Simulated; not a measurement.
Runs of the program on Sc2C. Symmetry: P-3m1, No. 164, trigonal system. The conventional cell has a = 3.333 Å, b = 3.333 Å, c = 5.650 Å, α = 90.00°, β = 90.00°, γ = 120.00°. Sc (site symmetry 3m) is surrounded by 3 C at 2.28 Å. Around C (site symmetry -3m) lie 6 Sc at 2.28 Å. The cell comes from a database or a generator and needn't be the stable form of this composition.

| level | share of exact exchange | gap on the mesh (eV) | pressure (GPa) | largest force (eV/Å) |
| --- | --- | --- | --- | --- |
| r2SCAN0 form with a typed share of exact exchange | 0.1 | none | (b) | 0.36 |
| r2SCAN0 form with a typed share of exact exchange | 0.15 | none | -1.4 | 0.41 |
| r2SCAN0 form with a typed share of exact exchange | 0 | none | -0.8 | 0.25 |
| r2SCAN0 | 0.25 | none | -1.7 | (a) |

Alike in all rows: task single point; potentials or basis built-in PAW; no spin polarisation; cell as given; k mesh 5 × 5 × 3; cutoff (eV) 500; smearing fermi-dirac 0.05 eV; the mesh is coarse, so values aren't converged.

Problem. Fill in the values left out.

Solution. (a) 0.50; (b) -1.2.

Caveats: all runs use coarse meshes; the PAW data sets come from PBE, with cores solved anew for the run's functional, which leaves a small shift of forces and pressure; the thresholds are loose for stress (some runs).

A gap of «none» marks a metal or a gap under the smearing width.

Runs at the PBE level aren't shown here.

Run times: 4 timed runs behind this (inputs of 3 atoms) took 1.8 to 30 s of wall time each, on 2 threads of Arm Neoverse V1. Of these: r2SCAN0 single point, 30 s. Launch command: `dft run input.yaml --threads 2 --pin off --max-ram 5632MiB --backend cpu --events-out ev --progress --plain --runs-dir out`. The hosts were shared, and the program was a development build.
